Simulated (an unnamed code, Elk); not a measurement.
CuCl: how strain makes field gradients

```xyz
2
Lattice="0.0000 2.7101 2.7101 2.7101 0.0000 2.7101 2.7101 2.7101 0.0000" Properties=species:S:1:pos:R:3 pbc="T T T"
Cu    0.0000    0.0000    0.0000
Cl    4.0652    4.0652    4.0652
```

Atom numbers follow the list: Cu1, Cl2.

The cell is COD entry 9013925, as deposited and not checked against the literature; nothing was relaxed.

The calculation used DFT, PBE, all-electron APW+lo, Dirac cores, scalar-relativistic bands in Elk 11.2.3 with local patches.

Sampling and basis: a Γ-centred 11×11×11 k mesh, Fermi–Dirac smearing of 0.0544 eV, R·Kmax = 8 on the mean sphere radius, lmax = 10, no spin polarisation; local orbitals for empty d or f shells were added to the species files; the unnamed code's LAPW agrees with Elk's plain run of this crystal within 0.15 eV in the gap (where the two part, Elk's levels and gaps are left out).

The strain is applied along the Cartesian axes of the cell as listed (the other components stay zero). Fractional coordinates are held (clamped ions).

The columns are Cartesian components of the electric field gradient at the nuclei, in 10²¹ V/m².

Only quantities that a quadratic follows smoothly over the whole series are listed; rougher ones are left out.

```csv
εzz,Vzz at Cu1,Vzz at Cl2
-0.0300,0.32,-0.67
-0.0200,0.21,-0.45
0.0000,0.00,0.00
0.0200,-0.18,0.44
0.0300,-0.27,0.67
```

Question: Fit the series and give the gradient–strain slopes.

Answer: Least-squares fits y = p0 + p1 x + p2 x² to the rows give Vzz at Cu1: p1 = -9.81, p2 = 26; Vzz at Cl2: p1 = 22.3, p2 = 2. The slopes p1 are in 10²¹ V/m² per unit strain, for clamped ions.

Question: One run, at εzz = -0.0100, is withheld. Predict its row.

Answer: The fits give 0.10, -0.23; the run gave 0.10, -0.22.

Wall time of the runs with 2 atoms in the input: unnamed code, 48 s on one thread (processor not recorded). Some hosts were shared with other jobs. The unnamed code was a development build.
